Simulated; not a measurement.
**YMg: what the sphere radii change**

Aim: hold YMg and all else fixed and vary the sphere radii, to see how far energy and properties move.

Program: an electronic-structure code. Level of theory: DFT, r2SCAN, all-electron LAPW, scalar-relativistic. These are calculated values, not measurements.

1 further run of the same task is left out (it didn't finish).

### Step 1. The starting structure

The structure is cubic, space group Pm-3m (No. 221). Conventional cell: a = 3.809 Å, b = 3.809 Å, c = 3.809 Å, α = 90.00°, β = 90.00°, γ = 90.00°. Around Y (site symmetry m-3m) lie 8 Mg at 3.30 Å. Mg (site symmetry m-3m) has 8 Y at 3.30 Å as nearest neighbours.

As a file:

```cif
data_structure
_symmetry_space_group_name_H-M 'P 1'
_symmetry_Int_Tables_number 1
_cell_length_a 3.8086
_cell_length_b 3.8086
_cell_length_c 3.8086
_cell_angle_alpha 90.000
_cell_angle_beta 90.000
_cell_angle_gamma 90.000
_cell_volume 55.24
loop_
_atom_site_label
_atom_site_type_symbol
_atom_site_fract_x
_atom_site_fract_y
_atom_site_fract_z
_atom_site_occupancy
Y1 Y 0.00000 0.00000 0.00000 1
Mg1 Mg 0.50000 0.50000 0.50000 1
```

The cell is one relaxed in the Materials Project, used as it stands.

Atoms are numbered in the order of the input: Y1, Mg2.

### Step 2. With all sphere radii typed as 0.989 Å

The input, input.yaml:

```yaml
crystal:
  lattice:
    - [3.80857661, 0.0, 0.0]
    - [0.0, 3.80857661, 0.0]
    - [0.0, 0.0, 3.80857661]
  atoms:
    - { symbol: "Y", position: [0.0, 0.0, 0.0] }
    - { symbol: Mg, position: [0.5, 0.5, 0.5] }
kpoints:
  mp_grid: { grid: [9, 9, 9] }
scf:
  occupations: { method: fermi_dirac, width: 0.08 }
hamiltonian:
  xc: r2scan
  pseudopotentials:
    kind: all_electron
    lapw: { basis_error: 0.00025, muffin_tin_radii: { "Y": 0.989, Mg: 0.989 } }
output:
  forces: true
  stress: true
  eigenvalues: true
```

### Step 3. With all sphere radii typed as 1.187 Å

input.yaml, as its differences from that of step 2:

```diff
@@ -16,3 +16,3 @@
     kind: all_electron
-    lapw: { basis_error: 0.00025, muffin_tin_radii: { "Y": 0.989, Mg: 0.989 } }
+    lapw: { basis_error: 0.00025, muffin_tin_radii: { "Y": 1.187, Mg: 1.187 } }
 output:
```

### Step 4. With all sphere radii typed as 1.385 Å

input.yaml, as its differences from that of step 3:

```diff
@@ -16,3 +16,3 @@
     kind: all_electron
-    lapw: { basis_error: 0.00025, muffin_tin_radii: { "Y": 1.187, Mg: 1.187 } }
+    lapw: { basis_error: 0.00025, muffin_tin_radii: { "Y": 1.385, Mg: 1.385 } }
 output:
```

(Steps that only read results are left out.)

**Question.** What will these runs give? Wanted: pressure, in all runs.

As calculated:

| quantity | value |
| --- | --- |
| largest change of energy from «all sphere radii typed as 0.989 Å» (zero smearing) | 0.1 meV/atom (all sphere radii typed as 1.385 Å) |
| pressure, in all runs (LAPW) | 0.21 GPa |

Across the runs the energy spans 0.1 meV/atom. A complete basis would give the same answer for any radius, so the spread shows part of the basis error. The pressure spans under 0.01 GPa (LAPW).

Timing: 3 timed runs behind this (inputs of 2 atoms) needed 7.6 to 87 s of wall time each, on one thread (processor not recorded). The program was a development build.
